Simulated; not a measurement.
# Ta2CN: properties at the relaxed cell

Aim: for Ta2CN, fit an equation of state.

Computed with an electronic-structure code (DFT PBE, scalar-relativistic, plane waves, PAW, unless a step's input says otherwise).

1 further run of the same task is left out (it didn't finish).

### Step 1. Starting point

The structure is tetragonal, space group P4/mmm (No. 123). The conventional cell has a = 3.142 Å, b = 3.142 Å, c = 4.453 Å, α = 90.00°, β = 90.00°, γ = 90.00°. Ta (site symmetry 4/mmm) has 4 N at 2.22 Å and 2 C at 2.23 Å as nearest neighbours. Ta (site symmetry 4/mmm) is surrounded by 4 C at 2.22 Å and 2 N at 2.23 Å. C (site symmetry 4/mmm) has 6 Ta at 2.22 to 2.23 Å as nearest neighbours. N (site symmetry 4/mmm) is surrounded by 6 Ta at 2.22 to 2.23 Å.

Coordinates:

```
Ta C N
1.0
     3.14155    0.00000    0.00000
     0.00000    3.14155    0.00000
     0.00000    0.00000    4.45281
Ta C N
2 1 1
Direct
  0.00000 0.00000 0.00000
  0.50000 0.50000 0.50000
  0.00000 0.00000 0.50000
  0.50000 0.50000 0.00000
```

It goes back to an entry of the Materials Project, which need not be the stable form.

This cell was relaxed beforehand with the same method: volume 10.99 Å³/atom, gap on the mesh none (metal).

### Step 2. Point at V/V0 = 0.97

Contents of input.yaml:

```yaml
crystal:
  lattice:
    - [3.1098128204, 0.0, 0.0]
    - [0.0, 3.1098128204, 0.0]
    - [0.0, 0.0, 4.4078336371]
  atoms:
    - { symbol: Ta, position: [0.0, 0.0, 0.0] }
    - { symbol: Ta, position: [0.5, 0.5, 0.5] }
    - { symbol: C, position: [0.0, 0.0, 0.5] }
    - { symbol: "N", position: [0.5, 0.5, 0.0] }
basis:
  ecutwfc: 420
kpoints:
  mp_grid: { grid: [14, 14, 10] }
hamiltonian:
  xc: pbe
scf:
  occupations: { method: gaussian, width: 0.1 }
output:
  forces: true
  stress: true
  eigenvalues: true
relax:
  adjacent_minimum: "off"
  f_tol: 0.01
  max_steps: 30
  cell: { stress_tol: 0.1, fix: [volume] }
```

The run is started by

```sh
$ dft run input.yaml --threads 1 --pin off --max-ram 2560MiB --backend cpu --events-out ev --progress --plain --runs-dir out
```

What it wrote, shortened:

```text
Warning: RAYON_NUM_THREADS=1 ignored (pool sized by the plan → 1); use --threads N
[...]
Pseudopotentials: kind: paw
Pseudopotential: Ta, paw, valence charge 13, recommended cutoff 420 eV (normal), Ta.paw
Pseudopotential: C, paw, valence charge 4, recommended cutoff 420 eV (normal), C.paw
Pseudopotential: N, paw, valence charge 5, recommended cutoff 420 eV (normal), N.paw
Functional definition: PBE
[...]
Crystal: 4 atoms, lattice volume = 42.628 Å³
Basis set: ecut = 420 eV, 855 PW (Γ), exchange–correlation on 48×48×60 points (8 copies of the dense FFT grid, shifted against one another)
Bands: 22, of which v1, the nominal top of the filled ones, is band 18 counted from 1 (17 counted from 0)
Symmetry: 16 space group operations
Space group: P4/mmm (ITA 123), of the structure as read, at distance tolerance 3.5e-5 Å
k-points: 216 of 1960
[...]
SCF iter   1: F=—  HF=-20502.339273 eV  |F-HF|=—  |Δ(HF+E_count)|=         —  Δρ=3.32e-3  dr2=6.56e-3  ethr=1.77e-3  ⟨swp⟩=5.2  Hψ=20590  notcnv=0
[...]
relax step   1: F+E_penalty+E_count = -20502.33836921 eV  Δ(F+E_penalty+E_count) = +0.000e0 eV  max|allowed force component| = 8.776e-30 eV/Å  Δτ_max = 0.0000 Å  P = +10.616 GPa  Ω = 42.628 Å³  fix = [volume]  reactions: volume +10.616 GPa  (6 SCF iters, dr2 threshold 1.00e-7 eV, accepted)
[...]
relax step   2: F+E_penalty+E_count = -20502.33836921 eV  Δ(F+E_penalty+E_count) = -5.581e-9 eV  max|allowed force component| = 2.017e-29 eV/Å  Δτ_max = 0.0000 Å  P = +10.616 GPa  Ω = 42.628 Å³  fix = [volume]  reactions: volume +10.616 GPa  stress off target by 2.98e-3 GPa on what of the [...]
SCF converged after 5 iterations
Free energy (F): -20502.338369 eV
[...]
E sigma→0 (E₀):  -20502.334156 eV
Entropy (-TS):   -0.008427 eV (-2.107 meV/atom)
Fermi energy:    21.257462 eV
[...]
--- Forces (eV/Å), atoms counted from 1 ---
  atom   1  Ta    -0.00000000    -0.00000000     0.00000000
  atom   2  Ta     0.00000000     0.00000000     0.00000000
  atom   3  C     -0.00000000    -0.00000000     0.00000000
  atom   4  N     -0.00000000    -0.00000000     0.00000000
[...]
--- Stress (GPa, compression-positive) ---
       10.617701       0.000000       0.000000
        0.000000      10.617701       0.000000
        0.000000       0.000000      10.613231
  P = ⅓ Tr σ = 10.6162 GPa (106.162 kbar)
--- Band table (eV; the first three rows and the last of 216) ---
  k-point 0: bands = ["-47.9305", "-47.6767", "-14.8234", "-14.4448", "-14.4448", "-14.0970", "-14.0232", "-14.0232", "3.0883", "7.1451", "15.3245", "16.1302", "17.1287", "17.1287", "19.2480", "19.4739", "19.4955", "19.4955", "20.0001", "20.0001", "21.6081", "21.6370"]
[...]
--- Relaxed structure (1 steps of the walk, 1 accepted, 1 SCFs on fresh bases) ---
  F+E_penalty+E_count = -20502.33836921 eV   max|allowed force component| = 2.017e-29 eV/Å   (the final SCF, on the basis selected at the relaxed cell)
  cell:  # Å, volume = 42.6279 Å³
    - [3.1098128204, 0.0, 0.0]
    - [0.0, 3.1098128204, 0.0]
    - [0.0, 0.0, 4.4078336371]
  atoms:
    - { symbol: Ta, position: [0.0, 0.0, 0.0] }
    - { symbol: Ta, position: [0.5, 0.5, 0.49999999999999994] }
    - { symbol: C, position: [0.0, 0.0, 0.49999999999999994] }
    - { symbol: N, position: [0.5, 0.5, 0.0] }
```

Run time: 21 s. Hardware: 1 thread of Intel Xeon Platinum 8259CL at 2.50GHz (Skylake/Cascade Lake), shared host; peak memory 0.57 GiB.

Step by step:

```csv
step,E - E(step 1) (eV/cell),largest force component (eV/Å),pressure (GPa),volume (Å³)
1,0.0000,0.0000,10.62,42.63
2,0.0000,0.0000,10.62,42.63
```

Step 1 is the start. Step 2 repeats the geometry before it on a plane-wave basis chosen anew for that cell, so its energy need not be comparable with the rows above.

|  | before | after | change |
| --- | --- | --- | --- |
| a (Å) | 3.110 | 3.110 | 0.0 % |
| b (Å) | 3.110 | 3.110 | 0.0 % |
| c (Å) | 4.408 | 4.408 | 0.0 % |
| volume (Å³/atom) | 10.66 | 10.66 | 0.0 % |
| shortest distance (Å) | 2.199 | 2.199 | 0.0 % |
| space group (0.01 Å) | P4/mmm | P4/mmm | same |

Forces and stress were held to the start's 16 operations: a distortion of lower symmetry was not tested.

### Step 3. Variant: ecutwfc 40.4 Ry

input.yaml: that of step 2 with these lines changed.

```diff
@@ -11,3 +11,3 @@
 basis:
-  ecutwfc: 420
+  ecutwfc: "40.4 Ry"
 kpoints:
@@ -20,8 +20,3 @@
   forces: true
+  eigenvalues: true
   stress: true
-  eigenvalues: true
-relax:
-  adjacent_minimum: "off"
-  f_tol: 0.01
-  max_steps: 30
-  cell: { stress_tol: 0.1, fix: [volume] }
```

The run is started by

```sh
$ dft run input.yaml --threads 1 --pin off --max-ram 2560MiB --backend cpu --events-out ev --progress --plain --runs-dir out
```

What it wrote, shortened:

```text
Warning: RAYON_NUM_THREADS=1 ignored (pool sized by the plan → 1); use --threads N
[...]
[... 5 set-up lines as earlier in the session ...]
[...]
Crystal: 4 atoms, lattice volume = 42.628 Å³
Basis set: ecut = 549.6700021689576 eV, 1245 PW (Γ), exchange–correlation on 48×48×72 points (8 copies of the dense FFT grid, shifted against one another)
Bands: 22, of which v1, the nominal top of the filled ones, is band 18 counted from 1 (17 counted from 0)
[... 2 set-up lines as earlier in the session ...]
k-points: 216 of 1960
[...]
SCF iter   1: F=—  HF=-20502.348334 eV  |F-HF|=—  |Δ(HF+E_count)|=         —  Δρ=3.34e-3  dr2=6.50e-3  ethr=1.77e-3  ⟨swp⟩=5.2  Hψ=20660  notcnv=0
[...]
SCF iter   6: F=-20502.347304 eV  HF=-20502.347304 eV  |F-HF|=6.35e-9  |Δ(HF+E_count)|=   7.15e-8  Δρ=4.16e-6  dr2=9.81e-9  ethr=2.86e-10  ⟨swp⟩=5.3  Hψ=17512  notcnv=0
[...]
SCF converged after 6 iterations
Free energy (F): -20502.347304 eV
[...]
E sigma→0 (E₀):  -20502.343090 eV
Entropy (-TS):   -0.008428 eV (-2.107 meV/atom)
Fermi energy:    21.257234 eV
[...]
--- Forces (eV/Å), atoms counted from 1 ---
  atom   1  Ta    -0.00000000    -0.00000000     0.00000000
  atom   2  Ta     0.00000000    -0.00000000     0.00000000
  atom   3  C      0.00000000     0.00000000     0.00000000
  atom   4  N      0.00000000     0.00000000     0.00000000
[...]
--- Stress (GPa, compression-positive) ---
       10.592262       0.000000       0.000000
        0.000000      10.592262       0.000000
        0.000000       0.000000      10.587842
  P = ⅓ Tr σ = 10.5908 GPa (105.908 kbar)
--- Band table (eV; the first three rows and the last of 216) ---
[... band rows left out ...]
[...]
```

Wall time 12 s (1 thread of Intel Xeon Platinum 8259CL at 2.50GHz (Skylake/Cascade Lake), shared host); peak memory 0.6 GiB.

```
    run     ending  energy change  pressure (GPa)  gap (eV)  force (eV/Å)  cycles  time
 step 2  converged              0            10.6      0.00          0.00       -  21 s
variant  converged  -2.2 meV/atom            10.6      0.00          0.00       6  12 s
```

Changing the cutoff moves the energy by -2.2 meV/atom. More plane waves (549.67 against 420 eV) lower the energy, so the reference carries about that much basis error.

### Step 4. Point at V/V0 = 1.03

input.yaml: that of step 2 with these lines changed.

```diff
@@ -2,5 +2,5 @@
   lattice:
-    - [3.1098128204, 0.0, 0.0]
-    - [0.0, 3.1098128204, 0.0]
-    - [0.0, 0.0, 4.4078336371]
+    - [3.1726542527, 0.0, 0.0]
+    - [0.0, 3.1726542527, 0.0]
+    - [0.0, 0.0, 4.4969047791]
   atoms:
@@ -22,2 +22,6 @@
   eigenvalues: true
+  write_density: true
+  write_potential: true
+  elf: true
+  volumetric_format: npy
 relax:
```

The run is started by

```sh
$ dft run input.yaml --threads 1 --pin off --max-ram 2560MiB --backend cpu --events-out ev --progress --plain --runs-dir out
```

What it wrote, shortened:

```text
[...]
relax step   2: F+E_penalty+E_count = -20502.34235020 eV  Δ(F+E_penalty+E_count) = -1.225e-8 eV  max|allowed force component| = 1.129e-29 eV/Å  Δτ_max = 0.0000 Å  P = -9.083 GPa  Ω = 45.265 Å³  fix = [volume]  reactions: volume -9.083 GPa  stress off target by 7.92e-2 GPa on what of the [...]
SCF converged after 5 iterations
Free energy (F): -20502.342350 eV
[...]
E sigma→0 (E₀):  -20502.337752 eV
Entropy (-TS):   -0.009197 eV (-2.299 meV/atom)
Fermi energy:    19.916512 eV
[...]
--- Forces (eV/Å), atoms counted from 1 ---
  atom   1  Ta    -0.00000000     0.00000000     0.00000000
  atom   2  Ta     0.00000000     0.00000000     0.00000000
  atom   3  C     -0.00000000    -0.00000000     0.00000000
  atom   4  N      0.00000000     0.00000000     0.00000000
[...]
--- Stress (GPa, compression-positive) ---
       -9.122396       0.000000       0.000000
        0.000000      -9.122396       0.000000
        0.000000       0.000000      -9.003658
  P = ⅓ Tr σ = -9.0828 GPa (-90.828 kbar)
--- Band table (eV; the first three rows and the last of 216) ---
  k-point 0: bands = ["-49.3998", "-49.1721", "-16.1612", "-15.8747", "-15.8747", "-15.5807", "-15.5038", "-15.5038", "2.2192", "6.2264", "14.1024", "15.1668", "15.9345", "15.9345", "17.9906", "18.2702", "18.2903", "18.2903", "18.7024", "18.7024", "20.2274", "20.2543"]
[...]
--- Relaxed structure (1 steps of the walk, 1 accepted, 1 SCFs on fresh bases) ---
  F+E_penalty+E_count = -20502.34235020 eV   max|allowed force component| = 1.129e-29 eV/Å   (the final SCF, on the basis selected at the relaxed cell)
  cell:  # Å, volume = 45.2647 Å³
    - [3.1726542527, 0.0, 0.0]
    - [0.0, 3.1726542527, 0.0]
    - [0.0, 0.0, 4.4969047791]
  atoms:
    - { symbol: Ta, position: [0.0, 0.0, 0.0] }
    - { symbol: Ta, position: [0.5, 0.5, 0.49999999999999994] }
    - { symbol: C, position: [0.0, 0.0, 0.49999999999999994] }
    - { symbol: N, position: [0.5, 0.5, 0.0] }
```

It took 24 s on 1 thread of Intel Xeon Platinum 8259CL at 2.50GHz (Skylake/Cascade Lake), shared host; peak memory 0.58 GiB.

Density in a lattice plane of the grid's cell (edges 3.17 and 4.50 Å, at 0.000 of the third edge), which holds Ta and C.

Ten even steps from ' ' (0.15 e/Å³) to '@' (4.55 e/Å³):
```
%%@@@@**--              --**@@@@
@@%%##==..              ..==##%%
++++--::                  ::--++
::::..                      ..::
..                              
....                          ..
......                      ....
--::::..                  ..::::
------::..              ..::----
------::..              ..::----
------::..              ..::----
--::::..                  ..::::
......                      ....
....                          ..
..                              
::::..                      ..::
++++--::                  ::--++
@@%%##==..              ..==##%%
%%@@@@**--              --**@@@@
**%%@@##--..          ..--##@@%%
```
Columns run along the first of these edges and rows up along the second, over one cell in 16 and 20 even steps from the bottom left corner. Atoms in the plane (fractional): Ta at (0.00, 0.00), C at (0.00, 0.50).

ELF in the same plane.

Ten even steps from ' ' (0.00) to '@' (0.78):
```
::==%%@@##--..::::::..--##@@%%==
##%%@@%%++::..::::::..::++%%@@%%
%%%%##++--....::::::....--++##%%
====--::::::::::::::::::::::--==
------------::::::::::----------
########**++----::----++**######
@@@@@@@@%%**==------==**%%@@@@@@
##%%@@@@@@##++------++##@@@@@@%%
::==##@@@@%%++==--==++%%@@@@##==
  ..**@@@@%%**==--==**%%@@@@**..
::==##@@@@%%++==--==++%%@@@@##==
##%%@@@@@@##++------++##@@@@@@%%
@@@@@@@@%%**==------==**%%@@@@@@
########**++----::----++**######
------------::::::::::----------
====--::::::::::::::::::::::--==
%%%%##++--....::::::....--++##%%
##%%@@%%++::..::::::..::++%%@@%%
::==%%@@##--..::::::..--##@@%%==
  ..##@@%%--..::::::..--%%@@##..
```
Columns run along the first of these edges and rows up along the second, over one cell in 16 and 20 even steps from the bottom left corner. Atoms in the plane (fractional): Ta at (0.00, 0.00), C at (0.00, 0.50).

Both are smooth fields of the valence electrons: close to the nuclei they are not physical.

Maxima of ELF outside the ion cores: 0.81 in the shell around N, 0.6 Å from N; 0.78 in the shell around C, 0.7 Å from C.

### Step 5. The cell scaled to 0.94 of its volume

input.yaml: that of step 4 with these lines changed.

```diff
@@ -2,5 +2,5 @@
   lattice:
-    - [3.1726542527, 0.0, 0.0]
-    - [0.0, 3.1726542527, 0.0]
-    - [0.0, 0.0, 4.4969047791]
+    - [3.0774165809, 0.0, 0.0]
+    - [0.0, 3.0774165809, 0.0]
+    - [0.0, 0.0, 4.3619153641]
   atoms:
@@ -22,6 +22,2 @@
   eigenvalues: true
-  write_density: true
-  write_potential: true
-  elf: true
-  volumetric_format: npy
 relax:
```

The run is started by

```sh
$ dft run input.yaml --threads 1 --pin off --max-ram 2560MiB --backend cpu --events-out ev --progress --plain --runs-dir out
```

What it wrote, shortened:

```text
Warning: RAYON_NUM_THREADS=1 ignored (pool sized by the plan → 1); use --threads N
[...]
[... 5 set-up lines as earlier in the session ...]
[...]
Crystal: 4 atoms, lattice volume = 41.309 Å³
Basis set: ecut = 420 eV, 807 PW (Γ), exchange–correlation on 48×48×60 points (8 copies of the dense FFT grid, shifted against one another)
Bands: 22, of which v1, the nominal top of the filled ones, is band 18 counted from 1 (17 counted from 0)
[... 2 set-up lines as earlier in the session ...]
k-points: 216 of 1960
[...]
  atom   2  Ta     0.00000000    -0.00000000    -0.00000000
  atom   3  C     -0.00000000     0.00000000     0.00000000
  atom   4  N     -0.00000000    -0.00000000    -0.00000000
[...]
--- Stress (GPa, compression-positive) ---
       23.119510       0.000000       0.000000
        0.000000      23.119510       0.000000
        0.000000       0.000000      23.046303
  P = ⅓ Tr σ = 23.0951 GPa (230.951 kbar)
--- Band table (eV; the first three rows and the last of 216) ---
[... band rows left out ...]
[...]
--- Relaxed structure (1 steps of the walk, 1 accepted, 1 SCFs on fresh bases) ---
  F+E_penalty+E_count = -20502.20099422 eV   max|allowed force component| = 3.491e-29 eV/Å   (the final SCF, on the basis selected at the relaxed cell)
  cell:  # Å, volume = 41.3095 Å³
    - [3.0774165809, 0.0, 0.0]
    - [0.0, 3.0774165809, 0.0]
    - [0.0, 0.0, 4.3619153641]
  atoms:
    - { symbol: Ta, position: [0.0, 0.0, 0.0] }
    - { symbol: Ta, position: [0.49999999999999994, 0.49999999999999994, 0.5] }
    - { symbol: C, position: [0.0, 0.0, 0.5] }
    - { symbol: N, position: [0.49999999999999994, 0.49999999999999994, 0.0] }
```

Wall time 21 s (1 thread of Intel Xeon Platinum 8259CL at 2.50GHz (Skylake/Cascade Lake), shared host); peak memory 0.57 GiB.

The steps of the relaxation:

```
step  E - E(step 1) (eV/cell)  largest force component (eV/Å)  pressure (GPa)  volume (Å³)
   1                   0.0000                          0.0000           23.09        41.31
   2                   0.0000                          0.0000           23.10        41.31
```

Step 1 is the start. Step 2 repeats the geometry before it on a plane-wave basis chosen anew for that cell, so its energy need not be comparable with the rows above.

|  | before | after | change |
| --- | --- | --- | --- |
| a (Å) | 3.077 | 3.077 | 0.0 % |
| b (Å) | 3.077 | 3.077 | 0.0 % |
| c (Å) | 4.362 | 4.362 | 0.0 % |
| volume (Å³/atom) | 10.33 | 10.33 | 0.0 % |
| shortest distance (Å) | 2.176 | 2.176 | 0.0 % |
| space group (0.01 Å) | P4/mmm | P4/mmm | same |

Forces and stress were held to the start's 16 operations: a distortion of lower symmetry was not tested.

### Step 6. The cell scaled to 1.06 of its volume

input.yaml: that of step 5 with these lines changed.

```diff
@@ -2,5 +2,5 @@
   lattice:
-    - [3.0774165809, 0.0, 0.0]
-    - [0.0, 3.0774165809, 0.0]
-    - [0.0, 0.0, 4.3619153641]
+    - [3.2031624151, 0.0, 0.0]
+    - [0.0, 3.2031624151, 0.0]
+    - [0.0, 0.0, 4.5401469009]
   atoms:
```

The run is started by

```sh
$ dft run input.yaml --threads 1 --pin off --max-ram 2560MiB --backend cpu --events-out ev --progress --plain --runs-dir out
```

What it wrote, shortened:

```text
Warning: RAYON_NUM_THREADS=1 ignored (pool sized by the plan → 1); use --threads N
[...]
[... 5 set-up lines as earlier in the session ...]
[...]
Crystal: 4 atoms, lattice volume = 46.583 Å³
Basis set: ecut = 420 eV, 919 PW (Γ), exchange–correlation on 48×48×64 points (8 copies of the dense FFT grid, shifted against one another)
Bands: 22, of which v1, the nominal top of the filled ones, is band 18 counted from 1 (17 counted from 0)
[... 1 set-up line as earlier in the session ...]
Space group: P4/mmm (ITA 123), of the structure as read, at distance tolerance 3.6e-5 Å
k-points: 216 of 1960
[...]
  atom   4  N     -0.00000000     0.00000000     0.00000000
[...]
--- Stress (GPa, compression-positive) ---
      -16.815530       0.000000       0.000000
        0.000000     -16.815530       0.000000
        0.000000       0.000000     -16.795649
  P = ⅓ Tr σ = -16.8089 GPa (-168.089 kbar)
--- Band table (eV; the first three rows and the last of 216) ---
[... band rows left out ...]
[...]
--- Relaxed structure (2 steps of the walk, 2 accepted, 1 SCFs on fresh bases) ---
  F+E_penalty+E_count = -20502.23500978 eV   max|allowed force component| = 6.784e-29 eV/Å   (the final SCF, on the basis selected at the relaxed cell)
  cell:  # Å, volume = 46.5830 Å³
    - [3.2027996613398115, 0.0, 0.0]
    - [0.0, 3.2027996613398115, 0.0]
    - [0.0, 0.0, 4.541175406459229]
  atoms:
    - { symbol: Ta, position: [7.046002859359638e-37, -2.348667619786546e-37, 0.0] }
    - { symbol: Ta, position: [0.5000000000000001, 0.5000000000000001, 0.5] }
    - { symbol: C, position: [-8.69007019321022e-36, -2.348667619786546e-37, 0.5] }
    - { symbol: N, position: [0.5000000000000001, 0.5000000000000001, 0.0] }
```

Wall time 32 s (1 thread of Intel Xeon Platinum 8259CL at 2.50GHz (Skylake/Cascade Lake), shared host); peak memory 0.58 GiB.

The steps of the relaxation:

| step | energy from step 1 (eV/cell) | largest force component (eV/Å) | pressure (GPa) | volume (Å³) |
| --- | --- | --- | --- | --- |
| 1 | 0.0000 | 0.0000 | -16.81 | 46.58 |
| 2 | 0.0000 | 0.0000 | -16.81 | 46.58 |
| 3 | 0.0000 | 0.0000 | -16.81 | 46.58 |

Step 1 is the start. Step 3 repeats the geometry before it on a plane-wave basis chosen anew for that cell, so its energy need not be comparable with the rows above.

|  | before | after | change |
| --- | --- | --- | --- |
| a (Å) | 3.203 | 3.203 | 0.0 % |
| b (Å) | 3.203 | 3.203 | 0.0 % |
| c (Å) | 4.540 | 4.541 | 0.0 % |
| volume (Å³/atom) | 11.65 | 11.65 | 0.0 % |
| shortest distance (Å) | 2.265 | 2.265 | 0.0 % |
| space group (0.01 Å) | P4/mmm | P4/mmm | same |

Forces and stress were held to the start's 16 operations: a distortion of lower symmetry was not tested.

(Continued in part 2 of 2.)
